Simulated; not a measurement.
The system is VO2.

```
CELL_PARAMETERS angstrom
4.47875 0.00000 0.00000
0.00000 4.52951 0.00000
0.00000 0.00000 3.03751
ATOMIC_POSITIONS crystal
V 0.50000 0.50000 0.00000
V 0.00000 0.00000 0.50000
O 0.79027 0.19167 0.00000
O 0.20973 0.80833 0.00000
O 0.70973 0.69167 0.50000
O 0.29027 0.30833 0.50000
```

The cell is a database's computed one.

- Program: an electronic-structure code
- Task: relaxation of cell and atoms
- Functional: revPBE
- Dispersion: D3(BJ)
- Potentials or basis: built-in PAW
- Cutoff: 420 eV (not typed: the program's choice for these potentials)
- k mesh: 6 × 6 × 9
- Occupations: fermi-dirac, width 0.05 eV
- Spin: collinear spin, ferromagnetic start
- Starting moments: [2.0, 2.0, 0.0, 0.0, 0.0, 0.0] μB

At the start: volume 10.27 Å³/atom.

Question: How do energy, volume and symmetry change on relaxing?

Answer: It ends after 10 steps and the volume is 9.76 Å³/atom (-4.9 %); space group P4_2/mnm (No. 136, to 0.05 Å); moment 2.00 μB per cell.

Step by step:
| step | energy change (eV) | largest force (eV/Å) | volume (Å³) |
| --- | --- | --- | --- |
| 1 | 0.0000 | 0.2445 | 61.62 |
| 2 | -0.2656 | 0.4838 | 59.73 |
| 3 | -0.3380 | 0.1107 | 57.84 |
| 4 | -0.3467 | 0.0670 | 58.51 |
| 5 | -0.3478 | 0.0027 | 58.62 |
| 6 | -0.3477 | 0.0051 | 58.63 |
| 7 | -0.3421 | 0.0049 | 58.63 |
| 8 | -0.3424 | 0.0020 | 58.59 |
| 9 | -0.3425 | 0.0002 | 58.58 |
| 10 | -0.3422 | 0.0002 | 58.58 |

Final structure:
```yaml
crystal:
  lattice:
    - [4.55212, 0.00000, 0.00000]
    - [0.00000, 4.55355, 0.00000]
    - [0.00000, 0.00000, 2.82629]
  atoms:
    - { symbol: V, position: [0.50000, 0.50000, 0.00000] }
    - { symbol: V, position: [0.00000, 0.00000, 0.50000] }
    - { symbol: O, position: [0.79895, 0.20083, 0.00000] }
    - { symbol: O, position: [0.20105, 0.79917, 0.00000] }
    - { symbol: O, position: [0.70105, 0.70083, 0.50000] }
    - { symbol: O, position: [0.29895, 0.29917, 0.50000] }
```

Caveat: the plane-wave basis is chosen anew once the cell has moved, so the energies of steps on either side of that aren't comparable; the pressure holds a Pulay correction of +0.8 GPa for the finite cutoff; the PAW data sets come from PBE, with cores solved anew for the run's functional, which leaves a small shift of forces and pressure.

Timing: the revPBE+D3(BJ) cell relaxation behind this (6 atoms in its input) took 47 s (wall time) on 2 threads of AMD EPYC 9R14 (Zen 4), with a peak memory of 0.62 GiB. Command: `dft run input.yaml --threads 2 --pin off --max-ram 5632MiB --backend cpu --events-out ev --progress --plain --runs-dir out`. The host was shared, so the time is rough. The program was a development build.
